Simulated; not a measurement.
Input and command of a plane-wave DFT calculation:

```yaml
crystal:
  lattice:
    - [0.0, 2.63995, 2.854]
    - [2.854, 0.0, 2.854]
    - [2.854, 2.63995, 0.0]
  atoms:
    - { symbol: Li, position: [0.25, 0.25, 0.25] }
    - { symbol: Li, position: [0.75, 0.75, 0.75] }
    - { symbol: S, position: [0.0, 0.0, 0.0] }
basis:
  ecutwfc: 500
kpoints:
  mp_grid: { grid: [8, 8, 8] }
hamiltonian:
  xc: r2scan
scf:
  occupations: { method: gaussian, width: 0.05 }
output:
  forces: true
  stress: true
  eigenvalues: true
```

```bash
dft run input.yaml --threads 1 --pin off --max-ram 2560MiB --backend cpu --events-out ev --progress --plain --runs-dir out
```

Processor: Arm Neoverse V2, 1 thread, on a host shared with other jobs.

How long does it run, and how much memory does it take?

About 3.2 s on 1 thread of Arm Neoverse V2 (shared host), peak memory 0.42 GiB. It solves 10 bands at 59 k points (the mesh reduced by symmetry) with about 1097 plane waves, in 6 SCF iterations.
